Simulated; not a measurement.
A run of the program is set up as follows.

File input.yaml:

```yaml
crystal:
  lattice:
    - [3.639, 0.0, 0.0]
    - [-1.8195, 3.1514664444, 0.0]
    - [0.0, 0.0, 5.868]
  atoms:
    - { symbol: Sn, position: [0.0, 0.0, 0.0] }
    - { symbol: S, position: [0.6666666667, 0.3333333333, 0.75] }
    - { symbol: S, position: [0.3333333333, 0.6666666667, 0.25] }
hamiltonian:
  xc: pbe
  pseudopotentials: { kind: paw }
kpoints:
  mp_grid: { grid: [8, 8, 5] }
scf:
  occupations: { method: gaussian, width: 0.021 }
output:
  forces: true
  stress: true
  eigenvalues: true
```

Potentials or basis: built-in PAW.

Command:

```console
$ dft run input.yaml --threads 2 --pin off --max-ram 5632MiB --backend cpu --events-out ev --progress --plain --runs-dir out
```

Question: What does it give for the pressure?

Answer: 4.3 GPa.

Question: Predict the band gap on the k mesh.

Answer: 1.46 eV, indirect (least direct gap 1.95 eV).

Question: Estimate the largest force.

Answer: 0.248 eV/Å.

Stress tensor (GPa, compression positive):
```
4.42 0.00 0.00
0.00 4.42 0.00
0.00 0.00 4.04
```

Caveat: odd divisions of the mesh miss points on the zone boundary, where band edges often lie, so the gap on the mesh can be too wide; spin-orbit coupling is left out, which moves the levels of the heavy elements; this functional lacks dispersion, which binds the layers, so the pressure and a relaxed spacing across them are unreliable. A k mesh can miss the band edges.

Run time: the PBE single point behind this (3 atoms in its input) needed 5.8 s (wall time) on 2 threads of Intel Xeon at 2.5 GHz (Skylake/Cascade Lake), with a peak memory of 0.37 GiB. The host was shared, so the time is rough. The program was a development build.
